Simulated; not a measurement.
# Debugging a calculation of NbP2

Intended: NbP2, PBEsol, plane waves and PAW. The input:

```yaml
crystal:
  lattice:
    - [4.4440017392, -1.6518649596, 0.0]
    - [4.4440017392, 1.6518649596, 0.0]
    - [-3.6822424675, 0.0, 6.6228937678]
  atoms:
    - { symbol: Nb, position: [0.84014981, 0.84014981, 0.79883344] }
    - { symbol: Nb, position: [0.15985019, 0.15985019, 0.20116656] }
    - { symbol: P, position: [0.59729157, 0.59729157, 0.90151873] }
    - { symbol: P, position: [0.40270843, 0.40270843, 0.09848127] }
    - { symbol: P, position: [0.13267672, 0.13267672, 0.52639047] }
    - { symbol: P, position: [0.86732328, 0.86732328, 0.47360953] }
basis:
  ecutwfc: 420
kpoints:
  mp_grid: { grid: [1, 1, 1] }
hamiltonian:
  xc: pbesol
scf:
  occupations: { method: gaussian, width: 0.1 }
output:
  forces: true
  stress: true
  eigenvalues: true
```

Command:

```bash
dft run input.yaml --threads 1 --pin off --max-ram 2560MiB --backend cpu --events-out ev --progress --plain --runs-dir out
```

The program printed (HF is the Harris–Foulkes energy, dr2 the density residual in eV):

```text
Pseudopotential: Nb, paw, valence charge 13, recommended cutoff 420 eV (normal)
Pseudopotential: P, paw, valence charge 5, recommended cutoff 420 eV (normal)
Crystal: 6 atoms, lattice volume = 97.236 Å³
Basis set: ecut = 420 eV, 1899 PW (Γ), exchange–correlation on 64×64×108 points (8 copies of the dense FFT grid, shifted against one another)
Bands: 29, of which v1, the nominal top of the filled ones, is band 23 counted from 1 (22 counted from 0)
Symmetry: 4 space group operations
Space group: C2/m (ITA 12), of the structure as read, at distance tolerance 4.6e-5 Å
k-points: 1
PAW frozen core: Nb, regenerated for the run's functional, and the local potential with it (the file was generated under x = pbe(κ = 0.804, μ = 0.2195), c = pbe(β = 0.0667))
PAW frozen core: P, regenerated for the run's functional, and the local potential with it (the file was generated under x = pbe(κ = 0.804, μ = 0.2195), c = pbe(β = 0.0667))
Initial density: superposition of atomic densities, corrected by the library's trained network
SCF iter   1: HF=-11951.257005 eV  Δρ=4.74e-2  dr2=4.24e0
SCF iter   2: HF=-11950.499224 eV  Δρ=2.50e-2  dr2=1.02e0
SCF iter   3: HF=-11950.239127 eV  Δρ=4.95e-3  dr2=2.83e-2
SCF iter   4: HF=-11950.237439 eV  Δρ=1.15e-3  dr2=1.32e-3
automatic band count: iteration 4 solves 28 bands in place of 29: the levels show a gap, and the empty bands left out lie too high to hold charge; the band table lists the bands solved (type scf.n_extra_bands for more)
SCF iter   5: HF=-11950.237802 eV  Δρ=2.47e-4  dr2=8.10e-5
SCF iter   6: HF=-11950.237842 eV  Δρ=6.14e-5  dr2=4.41e-6
SCF iter   7: HF=-11950.237845 eV  Δρ=1.35e-5  dr2=2.56e-7
SCF iter   8: F=-11950.237845 eV  HF=-11950.237845 eV  Δρ=2.77e-6  dr2=9.86e-9
SCF 1 converged in 8 iterations: F = -11950.237845 eV  dr2 = 9.86e-9
SCF converged after 8 iterations
Free energy (F): -11950.237845 eV
E sigma→0 (E₀):  -11950.237845 eV
Entropy (-TS):   -0.000000 eV (-0.000 meV/atom)
Fermi energy:    12.901221 eV
--- Forces (eV/Å), atoms counted from 1 ---
  atom   1  Nb     2.76889252     0.00000000    -0.68527696
  atom   2  Nb    -2.76889252     0.00000000     0.68527696
  atom   3  P      0.15349014     0.00000000     1.52319790
  atom   4  P     -0.15349014     0.00000000    -1.52319790
  atom   5  P      3.44752293     0.00000000     1.86042715
  atom   6  P     -3.44752293     0.00000000    -1.86042715
--- Stress (GPa, compression-positive) ---
       -9.107762       0.000000       0.178917
        0.000000       8.303119       0.000000
        0.178918       0.000000       5.891273
  P = ⅓ Tr σ = 1.6955 GPa (16.955 kbar)
```

**Question.** What is the cause?
A. Cartesian positions typed as fractional ones
B. One k-point for a metal
C. An atom listed twice
D. An atom left out of the cell, with fixed occupations
E. A functional's name that the program doesn't know

**Answer.** B. One point can't sample a Fermi surface. The cure is a converged mesh.

Mended input, as a difference:

```diff
 kpoints:
-  mp_grid: { grid: [1, 1, 1] }
+  mp_grid: { grid: [12, 12, 6] }
```

Result of the mended run: a pressure of -5.49 GPa, a largest force of 0.319 eV/Å, no gap. The faulty run's energy lay 923 meV per atom higher.

The mended run took 36 s on 1 thread of Intel(R) Xeon(R) Processor @ 2.70GHz (shared host), peak memory 0.73 GiB.